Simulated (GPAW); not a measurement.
Something may be wrong with this GPAW 26.7.0 calculation of HgS.

run.py

```python
import spglib
from ase import Atoms
from ase.dft.bandgap import bandgap
from ase.io import read, write
from gpaw import GPAW, PW
from gpaw.response.df import DielectricFunction

atoms = read('HgS.cif')
cell, positions, numbers = spglib.find_primitive(
    (atoms.cell[:], atoms.get_scaled_positions(), atoms.numbers), symprec=1e-4)
atoms = Atoms(numbers, cell=cell, scaled_positions=positions, pbc=True)

calc = GPAW(mode=PW(400),
            xc='GLLBSC',
            kpts={'size': (4, 4, 4), 'gamma': True},
            occupations={'name': 'fermi-dirac', 'width': 0.05},
            nbands=18,
            convergence={'density': 1e-06},
            maxiter=60,
            txt='gpaw.txt')
atoms.calc = calc
energy = atoms.get_potential_energy()
calc.write('gs.gpw')
write('result.traj', atoms)
print('Fermi level:', round(calc.get_fermi_level(), 4), 'eV')
print(f'Gap: {bandgap(calc)[0]:.4f} eV, direct: {bandgap(calc, direct=True)[0]:.4f} eV')

dense = calc.fixed_density(kpts={'size': (5, 5, 5), 'gamma': True},
                           nbands=42, convergence={'bands': 36},
                           update_fermi_level=True, txt='dense.txt')
dense.write('dense.gpw', mode='all')

df = DielectricFunction('dense.gpw', frequencies={'type': 'nonlinear', 'domega0': 0.05, 'omega2': 10},
                        eta=0.15, ecut=60, nbands=36, rate='eta', txt='df.txt')
for direction in ['x']:
    df.get_dielectric_function(xc='LDA', direction=direction, filename=f'df_{direction}.csv')
```

File HgS.cif:

```cif
data_HgS
_cell_length_a 5.85170000
_cell_length_b 5.85170000
_cell_length_c 5.85170000
_cell_angle_alpha 90.00000000
_cell_angle_beta 90.00000000
_cell_angle_gamma 90.00000000
_space_group_name_H-M_alt 'F-43m'
_space_group_name_Hall 'F -4 2 3'
_space_group_IT_number 216
loop_
_space_group_symop_operation_xyz
'x,y,z'
'y,-x,-z'
'-x,-y,z'
'-y,x,-z'
'x,-y,-z'
'y,x,z'
'-x,y,-z'
'-y,-x,z'
'z,x,y'
'-z,y,-x'
'z,-x,-y'
'-z,-y,x'
'-z,x,-y'
'z,y,x'
'-z,-x,y'
'z,-y,-x'
'y,z,x'
'-x,-z,y'
'-y,z,-x'
'x,-z,-y'
'-y,-z,x'
'x,z,y'
'y,-z,-x'
'-x,z,-y'
'x,y+1/2,z+1/2'
'y,-x+1/2,-z+1/2'
'-x,-y+1/2,z+1/2'
'-y,x+1/2,-z+1/2'
'x,-y+1/2,-z+1/2'
'y,x+1/2,z+1/2'
'-x,y+1/2,-z+1/2'
'-y,-x+1/2,z+1/2'
'z,x+1/2,y+1/2'
'-z,y+1/2,-x+1/2'
'z,-x+1/2,-y+1/2'
'-z,-y+1/2,x+1/2'
'-z,x+1/2,-y+1/2'
'z,y+1/2,x+1/2'
'-z,-x+1/2,y+1/2'
'z,-y+1/2,-x+1/2'
'y,z+1/2,x+1/2'
'-x,-z+1/2,y+1/2'
'-y,z+1/2,-x+1/2'
'x,-z+1/2,-y+1/2'
'-y,-z+1/2,x+1/2'
'x,z+1/2,y+1/2'
'y,-z+1/2,-x+1/2'
'-x,z+1/2,-y+1/2'
'x+1/2,y,z+1/2'
'y+1/2,-x,-z+1/2'
'-x+1/2,-y,z+1/2'
'-y+1/2,x,-z+1/2'
'x+1/2,-y,-z+1/2'
'y+1/2,x,z+1/2'
'-x+1/2,y,-z+1/2'
'-y+1/2,-x,z+1/2'
'z+1/2,x,y+1/2'
'-z+1/2,y,-x+1/2'
'z+1/2,-x,-y+1/2'
'-z+1/2,-y,x+1/2'
'-z+1/2,x,-y+1/2'
'z+1/2,y,x+1/2'
'-z+1/2,-x,y+1/2'
'z+1/2,-y,-x+1/2'
'y+1/2,z,x+1/2'
'-x+1/2,-z,y+1/2'
'-y+1/2,z,-x+1/2'
'x+1/2,-z,-y+1/2'
'-y+1/2,-z,x+1/2'
'x+1/2,z,y+1/2'
'y+1/2,-z,-x+1/2'
'-x+1/2,z,-y+1/2'
'x+1/2,y+1/2,z'
'y+1/2,-x+1/2,-z'
'-x+1/2,-y+1/2,z'
'-y+1/2,x+1/2,-z'
'x+1/2,-y+1/2,-z'
'y+1/2,x+1/2,z'
'-x+1/2,y+1/2,-z'
'-y+1/2,-x+1/2,z'
'z+1/2,x+1/2,y'
'-z+1/2,y+1/2,-x'
'z+1/2,-x+1/2,-y'
'-z+1/2,-y+1/2,x'
'-z+1/2,x+1/2,-y'
'z+1/2,y+1/2,x'
'-z+1/2,-x+1/2,y'
'z+1/2,-y+1/2,-x'
'y+1/2,z+1/2,x'
'-x+1/2,-z+1/2,y'
'-y+1/2,z+1/2,-x'
'x+1/2,-z+1/2,-y'
'-y+1/2,-z+1/2,x'
'x+1/2,z+1/2,y'
'y+1/2,-z+1/2,-x'
'-x+1/2,z+1/2,-y'
loop_
_atom_site_label
_atom_site_type_symbol
_atom_site_symmetry_multiplicity
_atom_site_Wyckoff_symbol
_atom_site_fract_x
_atom_site_fract_y
_atom_site_fract_z
_atom_site_occupancy
Hg1 Hg 4 a 0.0000000000 0.0000000000 0.0000000000 1
S1 S 4 c 0.2500000000 0.2500000000 0.2500000000 1
```

Potentials or basis: the program's PAW data sets (release 1.2.1) made for this functional, pw.

Launch:

```console
$ OMP_NUM_THREADS=1 python run.py
```

gpaw.txt:

```text
___ ___ ___ _ _ _
 |   |   |_  | | | |
 | | | | | . | | | |
 |__ |  _|___|_____|  26.7.0
 |___|_|

Input parameters:
  convergence: {density: 1e-06}
  kpts: {gamma: True,
         size: (4, 4, 4)}
[... 228 lines left out ...]
  0    12      3.04536    1.49463
  0    13      9.34239    0.00000

  1    10      1.85949    2.00000
  1    11      1.85949    2.00000
  1    12      5.79263    0.00000
  1    13      7.53320    0.00000

Fermi level: 3.09958

No gap
No difference between direct/indirect transitions
Writing to gs.gpw (mode='')
```

On the terminal:

```text
Fermi level: 3.0996 eV
Gap: 0.0000 eV, direct: 0.0000 eV
Traceback (most recent call last):
  File "run.py", line 36, in <module>
  File "response/df.py", line 758, in get_dielectric_function
  File "response/df.py", line 654, in get_inverse_dielectric_function
  File "response/df.py", line 616, in get_chi0_dyson_eqs
  File "response/density_kernels.py", line 35, in from_functional
ValueError: Invalid functional for the density-density xc kernel:LDA
```

Q: How did it end, and where is the flaw?

A: The program refused the input. The input holds a flaw that was put in on purpose: kernel name that the code doesn't know.

Cost: the GPAW run behind this (2 atoms in its input) lasted 14 s of wall time on one thread of Arm Neoverse V2. The host was shared with other jobs, which can slow a run.
